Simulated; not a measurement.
# ScCuS2 at fixed geometry

One self-consistent run on ScCuS2 (a database structure at a slightly changed volume), nothing relaxed, to see its forces and stress, its levels, and how its atoms share the electrons.

Computed, not measured: unnamed code, DFT, r2SCAN, collinear spin, plane waves, PAW.

### 1 The cell

Symmetry: P3m1, No. 156, trigonal system. The conventional cell has a = 3.785 Å, b = 3.785 Å, c = 6.183 Å, α = 90.00°, β = 90.00°, γ = 120.00°. Around S (site symmetry 3m) lie 1 Cu at 2.25 Å and 3 Sc at 2.59 Å. S (site symmetry 3m) has 3 Cu at 2.39 to 2.40 Å and 3 Sc at 2.69 Å as nearest neighbours. Cu (site symmetry 3m) has 4 S at 2.25 to 2.40 Å as nearest neighbours. Sc (site symmetry 3m) has 6 S at 2.59 to 2.69 Å as nearest neighbours.

In its conventional cell, by symmetry (the run takes the cell typed in the input):

```cif
data_structure
_symmetry_space_group_name_H-M 'P3m1'
_symmetry_Int_Tables_number 156
_cell_length_a 3.7852
_cell_length_b 3.7852
_cell_length_c 6.1827
_cell_angle_alpha 90.000
_cell_angle_beta 90.000
_cell_angle_gamma 120.000
_cell_volume 76.72
loop_
_atom_site_label
_atom_site_type_symbol
_atom_site_symmetry_multiplicity
_atom_site_Wyckoff_symbol
_atom_site_fract_x
_atom_site_fract_y
_atom_site_fract_z
_atom_site_occupancy
S1 S 1 c 0.66667 0.33333 0.22400 1
S2 S 1 b 0.33333 0.66667 0.74580 1
Cu1 Cu 1 c 0.66667 0.33333 0.58740 1
Sc1 Sc 1 a 0.00000 0.00000 0.00000 1
```

The run starts from a saved solution of this cell (checkpoint.read), perhaps found on another mesh. That solution has no atom with a moment over 0.3 μB. Earlier runs from 9 starts met 2 states, and this was the lowest.

### 2 The run

Input file input.yaml:

```yaml
crystal:
  lattice:
    - [1.89259097, 3.27806103, 0.0]
    - [5.6777729, -3.27806103, 0.0]
    - [0.0, 0.0, 6.18274433]
  atoms:
    - { symbol: S, position: [0.0, 0.3333, 0.776] }
    - { symbol: S, position: [0.5, 0.8333, 0.776] }
    - { symbol: S, position: [0.0, 0.6667, 0.2542] }
    - { symbol: S, position: [0.5, 0.1667, 0.2542] }
    - { symbol: Cu, position: [0.0, 0.3333, 0.4126] }
    - { symbol: Cu, position: [0.5, 0.8333, 0.4126] }
    - { symbol: Sc, position: [0.0, 0.0, 0.0] }
    - { symbol: Sc, position: [0.5, 0.5, 0.0] }
kpoints:
  mp_grid: { grid: [5, 3, 3], shift: [0, 0, 0] }
  band_path:
    path:
      - [0.0, 0.0, 0.0]
      - [-0.49999992, -0.50000013, 0.0]
      - [-0.33333328, -1.00000026, 0.0]
      - [0.0, 0.0, 0.0]
      - [0.0, 0.0, -0.5]
      - [-0.49999992, -0.50000013, -0.5]
      - [-0.33333328, -1.00000026, -0.5]
      - [0.0, 0.0, -0.5]
      - [-0.49999992, -0.50000013, -0.5]
      - [-0.49999992, -0.50000013, 0.0]
      - [-0.33333328, -1.00000026, -0.5]
    npoints: 6
magnetization:
  spin_polarized: true
scf:
  occupations: { method: fermi_dirac }
  lower_state_search: "off"
  max_iter: 200
hamiltonian:
  pseudopotentials: { kind: paw }
  xc: r2scan
basis:
  ecutwfc: 500
  fft_grid_basis: typed
output:
  forces: true
  stress: true
  eigenvalues: true
  bader: true
  populations: true
  elf: true
  write_potential: true
  volumetric_format: npy
  dos:
    e_range: [-12, 8]
    de: 0.05
    projected: { site_lists: { Cu: [Cu], S: [S], Sc: [Sc] } }
checkpoint:
  read: saved_state
```

What it wrote:

```text
Warning: crystal.lattice misses the space group found at crystal.symmetry.tolerance 1.0e-5 in a digit that the deck types, which is why this is a warning: making the lattice exact moves one of its numbers by a whole unit of that number's last typed decimal, or more. The operation that it misses by the most changes a squared length by the fraction 1.42e-6. The run uses the lattice that is a stretch of the typed one, with no rotation, onto the one that keeps every operation to a double's rounding (on a very oblique basis the stretch itself rounds by more); the deck's lattice vector that moved farthest moved by 2.33e-6 Å. To run the lattice as typed, set crystal.symmetry.tolerance under 1.41e-6, the least fraction by which an operation that the lattice misses changes a squared length (the same key also sets how far an atom may lie from its image, so lowering it can lose operations that the atoms keep only within it), or set crystal.symmetry.detect: false (a key that needs symmetry detection or time reversal refuses this as the deck is read). crystal.lattice made exact, in Å and degrees: [[1.892589807318248, 3.278061701274898, 0.0], [5.67777173731801, -3.2780630438251026, 0.0], [0.0, 0.0, 6.18274433]]. Pasted over the deck's crystal.lattice, beside positions in fractional coordinates, it runs the same cell (given as lengths and angles, that cell in the form's own orientation, a rigid turn of the misfit's size from the one run here, for which a checkpoint.post_process_only pass over this run's state can be refused: where this run relaxes nothing, give such a pass this deck's own crystal.lattice, as typed; behind a relaxation, as crystal.lattice, the state's own cell, identity.cell in its checkpoint.json), and a matrix so pasted ends this notice, except on a very skew basis of the lattice, where the rounding of the pasted numbers themselves can read as a misfit: the cell is then moved again, and that move is told again. The lattice as run is in this notice's lattice.as_run_ang field (Run.prep()["deck_notices"] in Python, the deck_notice line of an events file, deck_notices of dft run --dry-run=json, or deck_notices in record.json in the deck's checkpoint.write directory).
Warning: RAYON_NUM_THREADS=1 ignored (pool sized by the plan → 1); use --threads N
band count auto-derived: 52 (N_el = 84.0; filled up to band 42; 51 by the electrons, moments and atoms)
Engine: dft, aarch64-unknown-linux-gnu
Pseudopotentials: kind: paw
Pseudopotential: S, paw, valence charge 6, recommended cutoff 500 eV (meta_gga), S.paw
Pseudopotential: Cu, paw, valence charge 19, recommended cutoff 500 eV (meta_gga), Cu.paw
Pseudopotential: Sc, paw, valence charge 11, recommended cutoff 500 eV (meta_gga), Sc.paw
Functional definition: r2SCAN
  parameter k0 = 0.174
  parameter k1 = 0.065
  parameter a1 = 4.9479
  exchange = r2scan_x(k0 = k0, k1 = k1, a1 = a1)
  correlation = r2scan_c
Crystal: 8 atoms, lattice volume = 153.432 Å³
Basis set: ecut = 500 eV, 3869 PW (Γ), exchange–correlation on 120×192×192 points (64 copies of the dense FFT grid, shifted against one another)
Bands: 52, of which v1, the nominal top of the filled ones, is band 42 counted from 1 (41 counted from 0)
Symmetry: 4 space group operations
Space group: Cm (ITA 8), of the structure as read, at distance tolerance 5.4e-5 Å
k-points: 15 of 45 (time reversal used)
Non-local potential: S, projectors of the file, l = 0: 2, l = 1: 2, l = 2: 2
Non-local potential: Cu, projectors of the file, l = 0: 3, l = 1: 2, l = 2: 3, l = 3: 1
Non-local potential: Sc, projectors of the file, l = 0: 3, l = 1: 2, l = 2: 3, l = 3: 1
PAW form: soft (Blöchl's): semilocal exchange-correlation on the pseudo side does not see the compensation charge
PAW frozen core: S, regenerated for the run's functional (the file was generated under x = pbe(κ = 0.804, μ = 0.2195149727645171), c = pbe(β = 0.06672455060314922))
PAW frozen core: Cu, regenerated for the run's functional (the file was generated under x = pbe(κ = 0.804, μ = 0.2195149727645171), c = pbe(β = 0.06672455060314922))
PAW frozen core: Sc, regenerated for the run's functional (the file was generated under x = pbe(κ = 0.804, μ = 0.2195149727645171), c = pbe(β = 0.06672455060314922))
PAW one-centre angular grid: S, 302 points (default); XC on 160 Gauss nodes
PAW one-centre angular grid: Cu, 590 points (default); XC on 160 Gauss nodes
PAW one-centre angular grid: Sc, 590 points (default); XC on 160 Gauss nodes
Initial density: read from a saved state, or passed on in memory by an earlier SCF of this step, an earlier step, the calling program or the single point that the run made first
Initial wavefunctions: pseudopotential atomic-orbital guess
Functional: x = r2scan, c = r2scan; τ floored in thin density (d = 2e-4 eV/Å³)
iter 1 solved again at ethr=1.33e-6 eV; its pass at ethr=3.10e-3 eV (dr2=1.12e-3 eV) is discarded
SCF iter   1: F=-21178.741742 eV  HF=-21178.722969 eV  |F-HF|=1.88e-2  |Δ(HF+E_count)|=         —  Δρ=1.10e-3 (↑1.10e-3 ↓1.10e-3)  dr2=1.15e-3  dr2_τ=3.64e-4  dr2_m=0.00e0  M=0.000 μB ∫|m|=0.000 μB  β_m=0.30  ethr=1.33e-6  ⟨swp⟩=3.0  Hψ=4494  notcnv=0
preconditioner: auto → Resta (q_TF=auto, 2.468 Å⁻¹)  ε∞=10.3  [insulator: Δε(μ)=1.229 eV  Ē_g=7.086 eV  σ=0.100 eV  W_gap=1.00  n_scr=38 (ndim 8)  ℏωp=21.6 eV  f_vac=0.029  D(μ)=0.01/eV (n_scr^D=0)  ε∞_Penn≈10.3]
spin=Collinear: Resta preconditioning applied to the charge; magnetization (m = ρ↑ − ρ↓) channel mixes plain (no charge-response kernel on spin).
SCF iter   2: F=-21178.742396 eV  HF=-21178.739394 eV  |F-HF|=3.00e-3  |Δ(HF+E_count)|=   1.64e-2  Δρ=7.85e-4 (↑7.85e-4 ↓7.85e-4)  dr2=6.11e-4  dr2_τ=1.09e-4  dr2_m=0.00e0  M=0.000 μB ∫|m|=0.000 μB  β_m=0.56  ethr=1.33e-6  ⟨swp⟩=2.0  Hψ=1477  notcnv=0
SCF iter   3: F=-21178.742062 eV  HF=-21178.742583 eV  |F-HF|=5.21e-4  |Δ(HF+E_count)|=   3.19e-3  Δρ=4.11e-4 (↑4.11e-4 ↓4.11e-4)  dr2=6.09e-4  dr2_τ=8.94e-6  dr2_m=0.00e0  M=0.000 μB ∫|m|=0.000 μB  β_m=0.44  ethr=7.27e-7  ⟨swp⟩=2.0  Hψ=1480  notcnv=0
SCF iter   4: F=-21178.742653 eV  HF=-21178.742660 eV  |F-HF|=6.88e-6  |Δ(HF+E_count)|=   7.66e-5  Δρ=7.21e-5 (↑7.21e-5 ↓7.21e-5)  dr2=4.04e-5  dr2_τ=3.74e-7  dr2_m=0.00e0  M=0.000 μB ∫|m|=0.000 μB  β_m=0.72  ethr=7.25e-7  ⟨swp⟩=2.0  Hψ=1147  notcnv=0
SCF iter   5: F=-21178.742659 eV  HF=-21178.742661 eV  |F-HF|=1.50e-6  |Δ(HF+E_count)|=   7.25e-7  Δρ=3.67e-5 (↑3.67e-5 ↓3.67e-5)  dr2=1.22e-5  dr2_τ=2.78e-7  dr2_m=0.00e0  M=0.000 μB ∫|m|=0.000 μB  β_m=0.74  ethr=4.80e-8  ⟨swp⟩=2.0  Hψ=1270  notcnv=0
SCF iter   6: F=-21178.742662 eV  HF=-21178.742664 eV  |F-HF|=1.82e-6  |Δ(HF+E_count)|=   3.15e-6  Δρ=2.21e-5 (↑2.21e-5 ↓2.21e-5)  dr2=3.52e-6  dr2_τ=2.48e-8  dr2_m=0.00e0  M=0.000 μB ∫|m|=0.000 μB  β_m=0.79  ethr=1.45e-8  ⟨swp⟩=2.8  Hψ=1292  notcnv=0
SCF iter   7: F=-21178.742664 eV  HF=-21178.742664 eV  |F-HF|=9.78e-9  |Δ(HF+E_count)|=   3.03e-7  Δρ=1.14e-5 (↑1.14e-5 ↓1.14e-5)  dr2=6.08e-7  dr2_τ=7.87e-9  dr2_m=0.00e0  M=0.000 μB ∫|m|=0.000 μB  β_m=0.89  ethr=4.19e-9  ⟨swp⟩=2.0  Hψ=1065  notcnv=0
SCF iter   8: F=-21178.742664 eV  HF=-21178.742664 eV  |F-HF|=7.00e-9  |Δ(HF+E_count)|=   1.80e-7  Δρ=3.67e-6 (↑3.67e-6 ↓3.67e-6)  dr2=9.41e-8  dr2_τ=2.33e-9  dr2_m=0.00e0  M=0.000 μB ∫|m|=0.000 μB  ethr=1.19e-10  ⟨swp⟩=6.0  Hψ=4788  notcnv=0
SCF 1 converged in 8 iterations: F = -21178.742664 eV  dr2 = 9.41e-8
NSCF: frozen V_eff on 61 k-points
SCF converged after 8 iterations
Magnetization: 0.0000 μB (42.0000 up, 42.0000 down)
Absolute magnetization: 0.0000 μB (∫|ρ↑−ρ↓|)
Spin contamination: 0.0000 ħ² per cell (⟨S²⟩ above its minimum at these occupations)
Per-site moments (μB) at R_I (Å): [(0.0, 0.9268088319278249), (0.0, 0.9268088319278249), (0.0, 0.9877654683601722), (0.0, 0.9877654683601722), (0.0, 0.9268088319278249), (0.0, 0.9268088319278249), (0.0, 1.0671682377222695), (0.0, 1.0671682377222698)]
Free energy (F): -21178.742664 eV
Harris-Foulkes:  -21178.742664 eV  (|F-HF|=7.00e-9)
Internal energy: -21178.741678 eV  (E = F + TS)
E sigma→0 (E₀):  -21178.742171 eV
Entropy (-TS):   -0.000986 eV (-0.123 meV/atom)
Fermi energy:    8.953268 eV
--- Per-component energies (eV) ---
  E_band       = -1406.392920
  E_kinetic    = 1548.736224
  E_local      = -14040.170705  (includes V_loc(G=0)·N_el)
  E_nonlocal   = 1082.004165
  E_hartree    = 6068.002272
  E_xc         = -735.617381
  E_vxc        = -910.099888  (∫ρ·V_xc dr)
  E_paw        = -7738.578588  (= ΣΔE_a)
  E_vpaw       = -1276.271833  (= ΣTr[D̂ρ^β])
  E_aug_tail   = 0.000315  (compensation charges beyond the density's cutoff)
  E_vtau       = 53.402269  (kinetic-family band-sum trace: ∫τ·v_τ [+ j·A + Jᵃ·Aᵃ] dr)
  E_ewald      = -7361.599713
  E_core_change = -1.518267  (= ΣΔE_core)
  E_smearing   = -0.000986  (= −TS)
  E_closure    = 0.000000  (closes the sum)
  Σ components = -21178.742664   (vs F -21178.742664, Δ=0.00e0)
--- Forces (eV/Å), atoms counted from 1 ---
  atom   1  S     -0.00091189     0.00052648     0.35954536
  atom   2  S     -0.00091189     0.00052648     0.35954536
  atom   3  S     -0.00378584     0.00218575     0.02364716
  atom   4  S     -0.00378584     0.00218575     0.02364716
  atom   5  Cu     0.00139352    -0.00080455    -0.27313657
  atom   6  Cu     0.00139352    -0.00080455    -0.27313657
  atom   7  Sc     0.00330269    -0.00190681    -0.10999591
  atom   8  Sc     0.00330269    -0.00190681    -0.10999591
  max |Σ_I F_I| component: 1.20e-4 eV/Å
--- Stress (GPa, compression-positive) ---
       -4.461076       0.042682      -0.001565
        0.042682      -4.411791       0.000903
       -0.001565       0.000903      -4.890615
  P = ⅓ Tr σ = -4.5878 GPa (-45.878 kbar)
--- Band table (eV; the first three rows and the last of 30) ---
  k-point 0 ↑: bands = ["-107.0130", "-107.0129", "-62.8969", "-62.8969", "-62.8556", "-62.8552", "-62.8549", "-62.8548", "-43.7823", "-43.7760", "-21.4394", "-21.4191", "-21.3992", "-21.3696", "-21.3515", "-21.3504", "-6.0018", "-5.1137", "-4.5703", "-4.3759", "2.4685", "2.6441", "4.2680", "4.3179", "4.3802", "4.4681", "4.4689", "4.5980", "5.1374", "5.8870", "5.9213", "5.9215", "6.5907", "6.5908", "6.6044", "6.7102", "6.7918", "6.8821", "7.3265", "8.2751", "8.3781", "8.3787", "9.7739", "10.1388", "10.1392", "10.2220", "11.1088", "11.2315", "11.2423", "11.7186", "11.7198", "12.0710"]
  k-point 1 ↑: bands = ["-107.0130", "-107.0130", "-62.8969", "-62.8969", "-62.8556", "-62.8552", "-62.8549", "-62.8548", "-43.7823", "-43.7760", "-21.4394", "-21.4192", "-21.3993", "-21.3697", "-21.3514", "-21.3503", "-5.8710", "-5.1206", "-4.7776", "-4.3530", "2.2536", "3.1929", "3.8115", "4.3352", "4.4262", "4.4271", "4.5617", "4.7813", "5.0585", "5.7844", "6.0119", "6.0123", "6.5790", "6.6582", "6.7221", "6.7221", "6.8958", "7.3621", "7.4630", "7.5688", "8.0309", "8.0310", "9.6034", "10.0962", "10.0966", "10.4674", "11.0838", "11.2189", "11.9134", "12.1561", "12.1570", "12.1728"]
  k-point 2 ↑: bands = ["-107.0130", "-107.0130", "-62.8969", "-62.8969", "-62.8555", "-62.8553", "-62.8549", "-62.8548", "-43.7808", "-43.7776", "-21.4182", "-21.4143", "-21.4037", "-21.3735", "-21.3648", "-21.3552", "-5.8041", "-5.3634", "-4.5240", "-4.4277", "2.9428", "2.9948", "3.7201", "4.0025", "4.3683", "4.4439", "4.5411", "4.9799", "5.0219", "5.5290", "5.8645", "5.8848", "6.3917", "6.4654", "6.6353", "6.6982", "6.9573", "7.4882", "7.5066", "7.5178", "8.0003", "8.2680", "9.8456", "10.0381", "10.4100", "10.5321", "10.9101", "10.9469", "11.5028", "11.7563", "11.9346", "12.1288"]
  k-point 14 ↓: bands = ["-107.0130", "-107.0129", "-62.8969", "-62.8969", "-62.8554", "-62.8554", "-62.8551", "-62.8551", "-43.7768", "-43.7759", "-21.4327", "-21.4272", "-21.4018", "-21.3990", "-21.3793", "-21.3686", "-5.2085", "-5.1008", "-4.4362", "-4.3376", "2.3825", "2.5319", "3.8244", "3.8407", "4.0693", "4.3226", "4.5691", "4.6354", "5.1040", "5.1428", "5.5551", "5.8702", "6.4992", "6.6214", "6.6343", "6.6815", "6.8273", "6.9831", "7.2730", "7.2752", "7.4964", "7.5641", "9.7586", "9.8604", "10.9421", "10.9949", "11.0831", "11.1040", "11.6022", "11.9567", "12.2643", "12.3109"]
--- Löwdin populations: 8 sites ---
  site symbol       q [e]    m [muB]
     0      S      6.6036     0.0000
     1      S      6.6036     0.0000
     2      S      6.7099     0.0000
     3      S      6.7099     0.0000
     4     Cu     18.3535     0.0000
     5     Cu     18.3535     0.0000
     6     Sc     10.1031     0.0000
     7     Sc     10.1031     0.0000
  spilling = 0.005474 (of n_electrons = 84.000000)
--- Bader charges: 8 sites ---
  site symbol  charge [e]  shift [e]    m [muB]
     0      S     -1.1955     0.0002     0.0000
     1      S     -1.1955     0.0002     0.0000
     2      S     -1.2306     0.0012     0.0000
     3      S     -1.2306     0.0012     0.0000
     4     Cu      0.5659     0.0006     0.0000
     5     Cu      0.5659     0.0006     0.0000
     6     Sc      1.8602     0.0004     0.0000
     7     Sc      1.8602     0.0004     0.0000
  estimated error of the sums over rays = 4.4e-4 e
```

Wall time 2.6 min (1 thread of an Arm CPU, shared host); peak memory 1.1 GiB.

### 3 Forces on the atoms, stress on the cell

The largest forces, with each atom's nearest neighbour:

| atom | force (eV/Å) | nearest | distance (Å) | direction |
| --- | --- | --- | --- | --- |
| S1 | 0.360 | Cu5 | 2.25 | away from it |
| S2 | 0.360 | Cu6 | 2.25 | away from it |
| Cu5 | 0.273 | S1 | 2.25 | away from it |
| Cu6 | 0.273 | S2 | 2.25 | away from it |
| Sc7 | 0.110 | S1 | 2.59 | (others are as near) |
| Sc8 | 0.110 | S2 | 2.59 | (others are as near) |
| S3 | 0.024 | Cu6 | 2.39 | (others are as near) |
| S4 | 0.024 | Cu5 | 2.39 | (others are as near) |

Diagonalising the stress gives -4.89, -4.49, -4.39 GPa, so P = -4.59 GPa (positive in compression).

### 4 Band structure

Levels near the valence-band top on the mesh at the path's corners (eV):

```
point  band 40  band 41  band 42  band 43  band 44  band 45
    Γ    -0.10     0.00     0.00     1.40     1.76     1.76
    M    -1.50    -1.05    -1.05     1.39     1.39     2.73
    K    -0.94    -0.90    -0.39     1.76     2.14     2.21
    Γ    -0.10     0.00     0.00     1.40     1.76     1.76
    A    -0.74    -0.48    -0.48     1.13     1.71     1.71
    L    -0.80    -0.74    -0.74     1.13     1.13     2.69
    H    -1.08    -0.89    -0.80     1.87     2.01     2.14
    A    -0.74    -0.48    -0.48     1.13     1.71     1.71
    L    -0.80    -0.74    -0.74     1.13     1.13     2.69
    M    -1.50    -1.05    -1.05     1.39     1.39     2.73
    H    -1.08    -0.89    -0.80     1.87     2.01     2.14
```

The run's cell holds 2 primitive cells of the atoms' lattice, so the bands are folded into its smaller zone: labels follow the primitive zone, and direct or indirect refers to the folded bands.

The same bands between the corners:

```
distance (1/Å)  band 42  band 43
          0.00     0.00     1.40
          0.32    -0.11     1.66
          0.64    -0.81     1.47
          0.96    -1.05     1.39
          1.14    -0.94     1.48
          1.33    -0.66     1.67
          1.51    -0.39     1.76
          1.88    -0.39     1.61
          2.25    -0.13     1.67
          2.62     0.00     1.40
          2.79    -0.11     1.35
          2.96    -0.35     1.22
          3.13    -0.48     1.13
          3.45    -0.63     1.59
          3.77    -0.72     1.33
          4.08    -0.74     1.13
          4.27    -0.75     1.25
          4.45    -0.79     1.55
          4.64    -0.80     1.87
          5.01    -0.73     1.57
          5.38    -0.73     1.55
          5.74    -0.48     1.13
          6.06    -0.63     1.59
          6.38    -0.72     1.33
          6.70    -0.74     1.13
          6.87    -0.81     1.22
          7.04    -0.97     1.35
          7.21    -1.05     1.39
          7.46    -0.91     1.47
          7.71    -0.84     1.67
          7.96    -0.80     1.87
```

### 5 Density of states

States per cell by energy window, from dos.tsv and pdos.tsv (tetrahedra; eV from the Fermi level):

```csv
from,to,total,Cu d,S p,Sc d
-5.0,-4.5,4.46,1.00,3.04,0.32
-4.5,-4.0,4.51,1.01,2.96,0.42
-4.0,-3.5,3.05,0.81,1.94,0.22
-3.5,-3.0,4.07,1.04,2.52,0.42
-3.0,-2.5,0.93,0.61,0.24,0.07
-2.5,-2.0,9.07,7.58,0.87,0.45
-2.0,-1.5,4.94,3.52,0.94,0.25
-1.5,-1.0,4.74,2.85,1.47,0.27
-1.0,-0.5,0.77,0.38,0.34,0.03
-0.5,0.0,0.00,0.00,0.00,0.00
0.0,0.5,0.00,0.00,0.00,0.00
0.5,1.0,1.08,0.05,0.08,0.85
1.0,1.5,3.42,0.09,0.22,2.88
1.5,2.0,3.65,0.06,0.29,3.09
2.0,2.5,4.62,0.02,0.30,3.92
```

On the mesh the valence top lies at -0.57 eV and the conduction bottom at 0.65 eV on this scale. The bands computed are complete only to about 3.0 eV above the Fermi level.

### 6 Charges

Gathered by element (positive charge: electrons given up): Löwdin charges also hold the electrons that the projection spills.

```
element  atoms  Bader charge (e)  Bader volume (Å³)  Löwdin charge (e)
      S      4    -1.23 to -1.20       24.2 to 28.0     -0.71 to -0.60
     Cu      2             +0.57               14.1              +0.65
     Sc      2             +1.86               10.5              +0.90
```

Löwdin charges rest on a small set of atomic orbitals that misses 0.5 % of the electrons, so they need not add up to the cell's charge and can differ from Bader's even in sign.

### 7 Maps of the fields

Maps in the plane spanned by b and c at height 0.500 along a (axes of the input's cell), one cell: b runs left to right (20 points from zero), c bottom to top (19 points), 90° apart. Near the nuclei they are pseudo-fields.

Valence density. Ten steps from '0' (0.02 e/Å³) to '9' (61.00 e/Å³), finer at the low end (step k begins (100^(k/10) - 1)/99 of the way up):
```
00000000245420001100
00000000123210111111
00000000000000122121
10000000000000121021
00000000000000121121
00000000000000112221
00000000000000011110
00000000000000001110
00000000000000012210
00000000000000136741
00011000000000159962
11121100000000147852
11212210000000013421
12200210000000001100
11211210000000000000
01222110000000000000
00111100123210000000
00000000245420000000
00000000355530000000
```

ELF. Ten even steps from '0' (0.01) to '9' (0.91):
```
41000000774771488887
73000000378732898899
85100000011117995389
86100000000038980059
85000000000048982169
73000000000037898898
41000000000014789987
10000000000001232222
10111000000001111111
12465420000001125531
15888852000001139941
28999985100001126731
59845897300001112221
79500797300001111112
79612897200001111113
79988984012100011113
58999961378730000001
25788621874770001111
11344201840481145542
```

Atoms within 0.2 Å of the plane, in fractions of b and c: S at (0.83, 0.78), S at (0.17, 0.25), Cu at (0.83, 0.41), Sc at (0.50, 0.00).

Along short contacts, where the density is least:

```
contact  length (Å)  minimum at (fraction)  density (e/Å³)   ELF
 S1–Cu5       2.247                   0.55           0.546  0.24
 S1–Sc7       2.587                   0.55           0.329  0.23
```

### 8 Results

| quantity | value |
| --- | --- |
| largest force | 0.360 eV/Å on S |
| pressure | -4.6 GPa |
| gap (mesh and path) | 1.13 eV, indirect |
| least direct gap | 1.40 eV |
| Bader charges | S -1.23 to -1.20, Cu +0.57, Sc +1.86 e |
| moments | none |

It is gapped: 1.13 eV, with the least direct gap at 1.40 eV; within 0.7 eV of the edges the states project mainly on Cu d (54 %) and S p (37 %) below and Sc d (83 %) above. A semilocal functional usually gives too small a gap. Sc loses most charge (+1.86 e on average) and S gains most (-1.21 e). The spin density vanishes in this state. The atoms are not at rest: the largest force, 0.36 eV/Å, acts on S.

Caveats: an input typed no starting moments.
